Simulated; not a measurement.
The system is BiSe.

```xyz
2
Lattice="0.0000 2.9950 2.9950 2.9950 0.0000 2.9950 2.9950 2.9950 0.0000" Properties=species:S:1:pos:R:3 pbc="T T T"
Bi    0.0000    0.0000    0.0000
Se    2.9950    2.9950    2.9950
```

Measurements of this composition are mostly on another form, of space group No. 164.

* Program: an electronic-structure code
* Task: relaxation of cell and atoms
* Functional: RPBE
* Dispersion: D4
* Potentials or basis: built-in PAW
* Cutoff: 420 eV (not typed: the program's choice for these potentials)
* k mesh: 8 × 8 × 8
* Occupations: fermi-dirac, width 0.05 eV
* Spin: no spin polarisation

At the start: volume 26.87 Å³/atom.

How do energy, volume and symmetry change on relaxing?

It ends after 5 steps and the volume is 27.73 Å³/atom (+3.2 %); space group Fm-3m (No. 225, to 0.05 Å).

Step by step:
```csv
step,energy change (eV),largest force (eV/Å),volume (Å³)
1,0.0000,0.0000,53.73
2,-0.0029,0.0000,57.01
3,-0.0111,0.0000,55.55
4,-0.0111,0.0000,55.46
5,-0.0114,0.0000,55.46
```

Final structure:
```cif
data_structure
_symmetry_space_group_name_H-M 'P 1'
_symmetry_Int_Tables_number 1
_cell_length_a 4.2807
_cell_length_b 4.2807
_cell_length_c 4.2807
_cell_angle_alpha 60.000
_cell_angle_beta 60.000
_cell_angle_gamma 60.000
_cell_volume 55.46
loop_
_atom_site_label
_atom_site_type_symbol
_atom_site_fract_x
_atom_site_fract_y
_atom_site_fract_z
_atom_site_occupancy
Bi1 Bi 0.00000 0.00000 0.00000 1
Se1 Se 0.50000 0.50000 0.50000 1
```

Caveat: the plane-wave basis is chosen anew once the cell has moved, so the energies of steps on either side of that aren't comparable; pairwise dispersion overbinds metals, which lowers pressure and volume; the PAW data sets come from PBE, with cores solved anew for the run's functional, which leaves a small shift of forces and pressure.

Cost: the RPBE+D4 cell relaxation behind this (2 atoms in its input) took 3.7 s (wall time) on 2 threads of Intel Xeon 6975P-C (Granite Rapids), with a peak memory of 0.39 GiB. Command: `dft run input.yaml --threads 2 --pin off --max-ram 5632MiB --backend cpu --events-out ev --progress --plain --runs-dir out`. The host was shared with other jobs. The program was a development build.
